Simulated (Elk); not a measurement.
## Run record: momentum density and Compton profiles of BaTe (Fm-3m)

Computed with LDA, all-electron APW+lo in Elk 11.2.3 with local patches, scalar-relativistic; not a measurement.

The folder already holds the converged ground state.

The species files are Elk's own with the sphere radii set to Te 2.6, Ba 2.8 bohr, and with local orbitals added for empty shells (Ba f).

Command:

```sh
OMP_NUM_THREADS=1 elk
```

Input:

```
tasks
  1
  170

xctype
  3

rgkmax
  7.5

gmaxvr
  14.0

lmaxapw
  9

lmaxo
  7

lmaxi
  2

nrmtscf
  1.5

lradstp
  4

nempty
  4

epspot
  1e-06

epsengy
  0.0001

maxscl
  1

swidth
  0.001

lorbcnd
  .true.

nxlo
  3

hkmax
  8

sppath
  './'

avec
  0.00000000000 6.44396608497 6.44396608497
  6.44396608497 0.00000000000 6.44396608497
  6.44396608497 6.44396608497 0.00000000000

atoms
  2
  'Ba.in'
  1
  0.000000000000 0.000000000000 0.000000000000   0.000 0.000 0.000
  'Te.in'
  1
  0.500000000000 0.500000000000 0.500000000000   0.000 0.000 0.000

ngridk
  8 8 8
```

Each profile then takes a call of task 171 with its own line, for the last one:

```
tasks
  171

hkmax
  8

plot1d
  2 17
  0.0 0.0 0.0
  4.7369929384 4.7369929384 4.7369929384
```

Output:

```
| Elk code version 11.2.3 |

All units are atomic (Hartree, Bohr, etc.)

| Ground-state run resuming from STATE.OUT |

Lattice vectors :
   0.000000000       6.443966085       6.443966085
   6.443966085       0.000000000       6.443966085
   6.443966085       6.443966085       0.000000000

Reciprocal lattice vectors :
 -0.4875247033      0.4875247033      0.4875247033
  0.4875247033     -0.4875247033      0.4875247033
  0.4875247033      0.4875247033     -0.4875247033

Unit cell volume      :    535.1675029
Brillouin zone volume :   0.4635001418

Muffin-tin inner radius fraction :   0.1000000000E-01

Nuclei treated as point charges

Species : 1 (Ba)
 parameters loaded from : Ba.in
 name : barium
 nuclear charge    :   -56.00000000
 electronic charge :    56.00000000
 atomic mass :    250331.8071
 muffin-tin radius :    2.800000000
 number of radial points in muffin-tin :   1049
 inner part over the whole radius :   0.9883715327E-02
 number on inner part of muffin-tin    :    757
 approximate nuclear radius :   0.9171481901E-04
 number of mesh points to nuclear radius :    396
 atomic positions (lattice), magnetic fields (Cartesian) :
[... 80 lines left out ...]

Potential read in from STATE.OUT

| Self-consistent loop started |

| Loop number : 1 |

Reached self-consistent loops maximum

Energies :
 Fermi                       :     0.17927670360999
 sum of occupied eigenvalues :     -9132.0212485413
 electron kinetic            :      15859.487033729
 core electron kinetic       :      15424.421289050
 Coulomb                     :     -30421.419472132
 Coulomb potential           :     -24510.453626667
 nuclear-nuclear             :     -1285.0082696527
 electron-nuclear            :     -33781.871585803
 Hartree                     :      4645.4603833236
 Madelung                    :     -18166.192658799
 xc potential                :     -481.05465560396
 exchange                    :     -352.20627298222
 correlation                 :     -10.410530241809
 electron entropic           :    -0.19753703521045E-11
 total energy                :     -14924.549241627

Density of states at Fermi energy :   0.1000072841E-06
 (states/Hartree/unit cell)

Estimated indirect band gap :   0.4825161150E-01
 from k-point 1 to k-point 21
Estimated direct band gap   :   0.6085515476E-01
 at k-point 21

Charges :
 core                        :    72.00000000
 valence                     :    36.00000000
 interstitial                :    4.203230831
 muffin-tins (core leakage)
  species : 1 (Ba)
   atom 1                    :    53.69487105     (  0.4632406693E-05)
  species : 2 (Te)
   atom 1                    :    50.10189812     (  0.4130633693E-03)
 total in muffin-tins        :    103.7967692
 total calculated charge     :    107.9993760
 total charge                :    108.0000000
 error                       :   0.6240333297E-03

| Self-consistent loop stopped |

Warning : core states of species 2 leak from the muffin-tin :   0.4130633693E-03
```

The tasks finished; they iterate nothing. With maxscl 1, task 1 only solves the bands in the stored potential.

Compton profiles:

Directional Compton profiles J(p) of the electrons in bands (cores left out) of a crystal in the impulse approximation, Kohn-Sham momentum density, no correlation correction, a cell; Cartesian axes as in the input.

* Directions: 100, 110, 111

```csv
momentum (bohr⁻¹),profile first (bohr),second less first (bohr),third less first (bohr)
0,12.81,-0.213,-0.295
0.25,12.3,-0.112,-0.085
0.5,9.961,0.368,0.457
0.75,7.466,-0.039,-0.099
1,5.267,-0.172,-0.185
1.25,3.881,0.056,0.079
1.5,3.355,0.029,0.019
1.75,3.02,-0.002,-0.006
2,2.724,-0.002,-0.004
2.25,2.421,0.003,0.005
2.5,2.122,0.001,0.001
2.75,1.838,-0.018,-0.021
3,1.523,0.002,0.004
3.25,1.24,0.013,0.014
3.5,1.009,0.003,0.002
3.75,0.811,-0.011,-0.011
4,0.6225,0.001,0.002
```

Caveats: this read-out of Elk was held against a second program or published values on a few crystals only; momentum cutoff trims the tails of tight shells.

Cost: 2.7 min on 1 thread of Arm Neoverse V1 (shared host), peak memory 0.1 GiB.
